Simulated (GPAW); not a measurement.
The system is InGaAs2.

```
In As Ga
1.0
     4.22500    0.00000    0.00000
     0.00000    4.22500    0.00000
     0.00000    0.00000    5.96215
In As Ga
1 2 1
Direct
  0.00000 0.00000 0.50000
  0.00000 0.50000 0.23153
  0.50000 0.00000 0.76848
  0.50000 0.50000 0.00000
```

The cell comes from a database or a generator and needn't be the stable form of this composition.

| Property | Result |
| --- | --- |
| Program | GPAW 26.7.0 |
| Task | relaxation of cell and atoms |
| Functional | PBEsol |
| Dispersion | D4 |
| Potentials or basis | PAW data sets generated in the run's folder for this functional |
| Cutoff | 600 eV |
| Basis | pw |
| k mesh | 6 × 6 × 4 |
| Occupations | fermi-dirac, width 0.05 eV |
| Spin | no spin polarisation |

At the start: pressure -3.6 GPa; volume 26.61 Å³/atom.

Q: How do energy, volume and symmetry change on relaxing?

A: Over 6 steps the energy falls by 19.3 meV/atom and the volume is 24.97 Å³/atom (-6.1 %); space group P-4m2 (No. 115, to 0.05 Å).

The path:
```csv
step,energy change (eV),largest force (eV/Å),pressure (GPa),volume (Å³)
1,0.0000,0.0469,-3.61,106.43
2,-0.0147,0.0362,-3.29,105.75
3,-0.0764,0.0692,0.31,99.44
4,-0.0771,0.0496,-0.03,99.95
5,-0.0771,0.0403,-0.03,99.96
6,-0.0773,0.0044,0.00,99.89
```

Final structure:
```xyz
4
Lattice="4.1337 0.0000 0.0000 0.0000 4.1337 0.0000 0.0000 0.0000 5.8458" Properties=species:S:1:pos:R:3 pbc="T T T"
In    0.0000    0.0000    2.9229
As    0.0000    2.0668    1.3537
As    2.0668    0.0000    4.4921
Ga    2.0668    2.0668    0.0000
```

Caveat: the real-space grid changes only in steps as the cell moves; pairwise dispersion overbinds metals, which lowers pressure and volume.

Time and hardware: the PBEsol+D4 cell relaxation behind this (4 atoms in its input) took 3.4 min of wall time on one thread of AMD EPYC 7R43 (Zen 3). The host was shared with other jobs.
